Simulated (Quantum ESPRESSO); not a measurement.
**NaNiO2 under changes of volume**

One of the cells (9.715 Å³/atom); the others are scaled copies at fixed shape and fractional positions:

```
Ni Na O
1.0
     1.47259    0.85020    5.17285
    -1.47259    0.85020    5.17285
     0.00000   -1.70040    5.17285
Ni Na O
1 1 2
Direct
  0.00000 0.00000 0.00000
  0.50000 0.50000 0.50000
  0.73103 0.73103 0.73103
  0.26897 0.26897 0.26897
```

Measurements of this composition are mostly on another form, of space group No. 12.

* Program: Quantum ESPRESSO 7.5
* Functional: LDA
* Potentials or basis: GBRV 1.5 LDA
* Cutoff: 612 eV
* Density cutoff: 4898 eV
* k mesh: 8 × 8 × 8
* Occupations: fermi-dirac, width 0.05 eV
* Spin: collinear spin, ferromagnetic start
* Starting moments: [1.0, 0.0, 0.0, 0.0] μB

```csv
volume (Å³/atom),energy over the lowest point (meV/atom),pressure (GPa)
9.132,2.58,3.9
9.326,0.00,-0.1
9.520,2.09,-3.8
9.715,8.33,-7.0
9.909,18.29,-9.9
10.103,?,?
10.297,47.70,-14.7
```

Problem. What does the run at 10.103 Å³/atom give?

Solution. Energy over the lowest point 31.53 meV/atom; pressure -12.4 GPa.

Worked out: A Birch-Murnaghan fit of order 3 (a polynomial in V^(-2/3)) to the other rows has its minimum at 9.33 Å³/atom with B0 = V·E''(V) = 184 GPa and B' = 4.5 at fixed shape and positions, which overstates the stiffness. It gives 31.52 meV/atom at 10.103 Å³/atom, against the run's 31.53, and -dE/dV = -12.2 GPa, against -12.4.

Energies are extrapolated to zero smearing.

Caveats: a cell with one magnetic atom can't hold antiferromagnetic order, which such compounds often take.

Timing: 7 timed runs behind this (LDA single point; inputs of 4 atoms) took 2 to 2.3 min of wall time each (median 2.1 min), on 2 MPI ranks of Arm Neoverse V2. Launch command: `OMP_NUM_THREADS=1 mpirun -n 2 pw.x -nk 2 -in pw.in > pw.out`. The hosts were shared, so the times are rough.
